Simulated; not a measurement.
**SnI₄: do the settings matter for the field gradients?**

This input was run with an electronic-structure code:

```yaml
crystal:
  lattice:
    - [12.61586996, 0.0, 0.0]
    - [0.0, 12.61586996, 0.0]
    - [0.0, 0.0, 12.61586996]
  atoms:
    - { symbol: Sn, position: [0.1317022, 0.1317022, 0.1317022] }
    - { symbol: Sn, position: [0.3682978, 0.8682978, 0.6317022] }
    - { symbol: Sn, position: [0.6317022, 0.3682978, 0.8682978] }
    - { symbol: Sn, position: [0.8682978, 0.6317022, 0.3682978] }
    - { symbol: Sn, position: [0.8682978, 0.8682978, 0.8682978] }
    - { symbol: Sn, position: [0.6317022, 0.1317022, 0.3682978] }
    - { symbol: Sn, position: [0.3682978, 0.6317022, 0.1317022] }
    - { symbol: Sn, position: [0.1317022, 0.3682978, 0.6317022] }
    - { symbol: I, position: [0.25461201, 0.25461201, 0.25461201] }
    - { symbol: I, position: [0.24538799, 0.74538799, 0.75461201] }
    - { symbol: I, position: [0.75461201, 0.24538799, 0.74538799] }
    - { symbol: I, position: [0.74538799, 0.75461201, 0.24538799] }
    - { symbol: I, position: [0.74538799, 0.74538799, 0.74538799] }
    - { symbol: I, position: [0.75461201, 0.25461201, 0.24538799] }
    - { symbol: I, position: [0.24538799, 0.75461201, 0.25461201] }
    - { symbol: I, position: [0.25461201, 0.24538799, 0.75461201] }
    - { symbol: I, position: [0.01337863, 0.00411796, 0.2551588] }
    - { symbol: I, position: [0.2551588, 0.01337863, 0.00411796] }
    - { symbol: I, position: [0.00411796, 0.2551588, 0.01337863] }
    - { symbol: I, position: [0.49588204, 0.7448412, 0.51337863] }
    - { symbol: I, position: [0.7551588, 0.48662137, 0.99588204] }
    - { symbol: I, position: [0.99588204, 0.7551588, 0.48662137] }
    - { symbol: I, position: [0.2448412, 0.98662137, 0.50411796] }
    - { symbol: I, position: [0.7448412, 0.51337863, 0.49588204] }
    - { symbol: I, position: [0.50411796, 0.2448412, 0.98662137] }
    - { symbol: I, position: [0.51337863, 0.49588204, 0.7448412] }
    - { symbol: I, position: [0.98662137, 0.50411796, 0.2448412] }
    - { symbol: I, position: [0.48662137, 0.99588204, 0.7551588] }
    - { symbol: I, position: [0.98662137, 0.99588204, 0.7448412] }
    - { symbol: I, position: [0.7448412, 0.98662137, 0.99588204] }
    - { symbol: I, position: [0.99588204, 0.7448412, 0.98662137] }
    - { symbol: I, position: [0.50411796, 0.2551588, 0.48662137] }
    - { symbol: I, position: [0.2448412, 0.51337863, 0.00411796] }
    - { symbol: I, position: [0.00411796, 0.2448412, 0.51337863] }
    - { symbol: I, position: [0.7551588, 0.01337863, 0.49588204] }
    - { symbol: I, position: [0.2551588, 0.48662137, 0.50411796] }
    - { symbol: I, position: [0.49588204, 0.7551588, 0.01337863] }
    - { symbol: I, position: [0.48662137, 0.50411796, 0.2551588] }
    - { symbol: I, position: [0.01337863, 0.49588204, 0.7551588] }
    - { symbol: I, position: [0.51337863, 0.00411796, 0.2448412] }
kpoints:
  mp_grid: { grid: [3, 3, 3] }
scf:
  occupations: { method: fermi_dirac, width: 0.02 }
hamiltonian:
  xc: pbe
  pseudopotentials: { kind: paw }
output:
  forces: true
  stress: true
  populations: true
  efg:
    quadrupole_moments_barn: { Sn: -0.132, I: -0.68822 }
    contact_densities: true
total_charge: -1
basis:
  ecutwfc: "40.4 Ry"
```

The quadrupole moment typed for Sn is that of the 23.9 keV Mössbauer state of ¹¹⁹Sn; the ground state has I = 1/2 and no quadrupole moment.

```sh
dft run input.yaml --threads 4 --pin off --max-ram 10240MiB --backend cpu --events-out ev --progress --plain --runs-dir out
```

It converged. Of its output the block on the nuclei alone is shown, without the SCF iterations, energies, forces and stress (one atom of each set):

```
--- PAW observables at the nuclei: V_zz in 10²¹ V/m², potentials from the cell's mean, atoms counted from 1 ---
  atom   1  Sn V_zz =    -0.494579   η = 0.0000   by run symmetry: allowed   C_q = +1.5786 MHz
            electrostatic potential = -8165.118962 V   contact ρ = 1236353.804788 e/Å³
  atom   9  I  V_zz =   +82.046235   η = 0.0000   by run symmetry: allowed   C_q = -1365.3384 MHz
            electrostatic potential = -8884.516831 V   contact ρ = 1603940.786660 e/Å³
  atom  17  I  V_zz =   +80.234065   η = 0.0117   by run symmetry: allowed   C_q = -1335.1819 MHz
            electrostatic potential = -8884.483092 V   contact ρ = 1603940.251942 e/Å³
```

Task: Can these gradients be trusted, and how do they compare with a run on standard settings?

Result: Only as results of these settings. Against the standard input the change is `total_charge`: not typed → -1; `basis.ecutwfc`: not typed → 40.4 Ry. A site carries the number of its first atom; V_zz in 10²¹ V/m².

```json
{"site": "Sn", "atom": "1", "V_zz standard": "-0.50", "η standard": "0.00", "V_zz here": "-0.49", "η here": "0.00"}
{"site": "I9", "atom": "9", "V_zz standard": "86.5", "η standard": "0.00", "V_zz here": "82.0", "η here": "0.00"}
{"site": "I17", "atom": "17", "V_zz standard": "84.5", "η standard": "0.01", "V_zz here": "80.2", "η here": "0.01"}
```

The largest change of V_zz is on I9, from 86.5 to 82.0. In per cent, |V_zz| changes by -5 on I (all sites that start above 2). The changed cell holds a charge of -1 on a uniform background, so it isn't the neutral crystal. It has an odd number of electrons and no spin polarisation, so the extra carrier is shared by both spins and spread out, where a real one carries spin and can localise. At these positions the changed run has forces up to 0.3 eV/Å, so its atoms aren't at their own equilibrium. The gap no longer holds the Fermi energy in the changed run, so its gradients also hang on the k-mesh and the smearing. SCF iterations: 7 and 10.

On the reference run: Without spin–orbit coupling the gradients at and beside I can be off by some per cent, at some sites by more.

Of two timed runs behind this (inputs of 40 atoms), the shorter took 60 s of wall time and the longer 1.8 min, on 4 threads of Intel Xeon 6975P-C (Granite Rapids). The hosts were shared, so the times are rough. The program was a development build.
